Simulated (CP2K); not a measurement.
# GaAs under changes of volume

One of the cells (22.742 Å³/atom); the others are scaled copies at fixed shape and fractional positions:

```
As Ga
1.0
     3.99359    0.00000    0.00000
    -1.99680    3.45855    0.00000
     0.00000    0.00000    6.58611
As Ga
2 2
Direct
  0.66667 0.33333 0.87402
  0.33333 0.66667 0.37402
  0.66667 0.33333 0.49998
  0.33333 0.66667 0.99998
```

Measurements of this composition are mostly on another form, of space group No. 216.

| Item | Value |
| --- | --- |
| Program | CP2K 2026.2 |
| Functional | PBE |
| Potentials or basis | POTENTIAL_UZH As GTH-PBE-q5, Ga GTH-PBE-q13; TZVP-MOLOPT-PBE-GTH basis |
| Density cutoff | 6123 eV |
| k mesh | 8 × 8 × 4 |
| Occupations | fermi-dirac, width 0.05 eV |
| Spin | no spin polarisation |

```csv
volume (Å³/atom),energy over the lowest point (meV/atom),pressure (GPa),gap on the mesh (eV)
21.377,63.33,8.8,0.83
21.832,41.25,6.8,0.73
22.287,?,?,?
22.742,12.44,3.5,0.42
23.197,4.66,2.1,0.28
23.652,0.67,0.8,0.14
24.106,0.00,-0.3,none
```

**Question.** What does the run at 22.287 Å³/atom give?

**Answer.** Energy over the lowest point 24.48 meV/atom; pressure 5.0 GPa; gap on the mesh 0.57 eV.

Worked out: A Birch-Murnaghan fit of order 3 (a polynomial in V^(-2/3)) to the other rows has its minimum at 23.97 Å³/atom with B0 = V·E''(V) = 58 GPa and B' = 5.0 at fixed shape and positions, which overstates the stiffness. It gives 24.47 meV/atom at 22.287 Å³/atom, against the run's 24.48, and -dE/dV = 5.0 GPa, against 5.0.

Energies are extrapolated to zero smearing.

Caveats: the basis of atomic orbitals isn't converged, which shifts pressures, moduli and gaps.

A mesh can miss the band edges. Spin-orbit coupling on As, Ga is left out.

A gap of «none» marks a metal or a gap under the smearing width.

Run times: 7 timed runs behind this (PBE single point; inputs of 4 atoms) took 54 to 80 s of wall time each (median 57 s), on 2 threads of Arm Neoverse N1. Launch command: `OMP_NUM_THREADS=2 cp2k.psmp -i gaas_eos.inp -o gaas_eos.out`. The hosts were shared with other jobs.
